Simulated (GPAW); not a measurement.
Here is a GPAW 26.7.0 calculation.

Contents of run.py:

```python
from ase import Atoms
from ase.calculators.mixing import SumCalculator
from ase.filters import FrechetCellFilter
from ase.io import write
from ase.optimize import BFGS
from dftd4.ase import DFTD4
from gpaw import GPAW, PW, setup_paths

setup_paths.insert(0, '.')

atoms = Atoms(['Te', 'In'],
              cell=[[0.0, 3.08, 3.08],
                    [3.08, 0.0, 3.08],
                    [3.08, 3.08, 0.0]],
              scaled_positions=[[0.5, 0.5, 0.5],
                                [0.0, 0.0, 0.0]],
              pbc=True)

calc = GPAW(mode=PW(600),
            xc='BLYP',
            kpts={'size': (8, 8, 8), 'gamma': True},
            occupations={'name': 'fermi-dirac', 'width': 0.05},
            nbands=18,
            convergence={'density': 1e-05, 'forces': 0.0001},
            eigensolver='davidson',
            maxiter=150,
            txt='gpaw.txt')
atoms.calc = SumCalculator([calc, DFTD4(method='blyp')])
opt = BFGS(FrechetCellFilter(atoms), trajectory='relax.traj', logfile='-')
done = opt.run(fmax=0.02, steps=60)
calc.write('gs.gpw')
write('result.traj', atoms)
print('Converged:', done)
print('Cell:', atoms.cell.cellpar().round(4))
print('Volume:', round(atoms.get_volume(), 4))
print(atoms.get_scaled_positions().round(5))
```

Potentials or basis: PAW data sets generated in the run's folder for this functional, pw.

Run with:

```sh
$ gpaw-setup -f BLYP In Te
$ OMP_NUM_THREADS=1 python run.py
```

(1) Predict the dispersion energy per atom.

(2) Estimate the relaxed volume.

Results:

(1) -0.772 eV.

(2) 30.56 Å³/atom.

Caveat: the real-space grid changes only in steps as the cell moves; pairwise dispersion overbinds metals, which lowers pressure and volume.

Cost: the BLYP+D4 cell relaxation behind this (2 atoms in its input) took 81 s of wall time on one thread of Arm Neoverse V1. The host was shared, so the time is rough.
